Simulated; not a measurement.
LiPb, DFT, PBE, all-electron LAPW, scalar-relativistic, run on 1 thread of Intel(R) Xeon(R) Platinum 8259CL CPU @ 2.50GHz (Skylake/Cascade Lake) on a shared host.

The cell is COD entry 1523130, as deposited and not checked against the literature; nothing was relaxed. The listed cell was then made from it by scaling, straining or moving an atom.

Command: `dft run input.yaml --threads 1 --pin off --max-ram 2048MiB --backend cpu --events-out ev --progress --plain --runs-dir out`

```yaml
crystal:
  lattice:
    - [2.4935002839, 1.4396230601, 2.06267]
    - [-2.4935002839, 1.4396230601, 2.06267]
    - [0.0, -2.8792461203, 2.06267]
  atoms:
    - { symbol: Li, position: [0.50601564, 0.49398436, 0.5] }
    - { symbol: Pb, position: [0.0, 0.0, 0.0] }
kpoints:
  mp_grid: { grid: [10, 10, 10] }
scf:
  occupations: { method: fermi_dirac, width: 0.03 }
hamiltonian:
  xc: pbe
  pseudopotentials: { kind: all_electron, lapw: { basis_error: 0.001 } }
output:
  forces: true
  stress: true
  eigenvalues: true
```

(1) How large is the problem that the program sets up?

(2) Estimate the wall time and the peak memory.

(3) And the same cell and mesh by PAW (frozen-core files), asked for forces, stress, eigenvalues, efg, on the same hardware?

(4) And the same cell and mesh by crystal-made all-electron datasets, asked for forces, stress, eigenvalues, efg, on the same hardware?

Answers

(1) 282 irreducible k-points, 179 plane waves at Γ, 24 bands.

(2) 65 s of wall time for 9 SCF iterations, with a peak of 0.61 GiB. Times on shared machines scatter by tens of per cent.

(3) 15 s, peak memory 0.58 GiB.

(4) 39 s, peak memory 0.81 GiB.
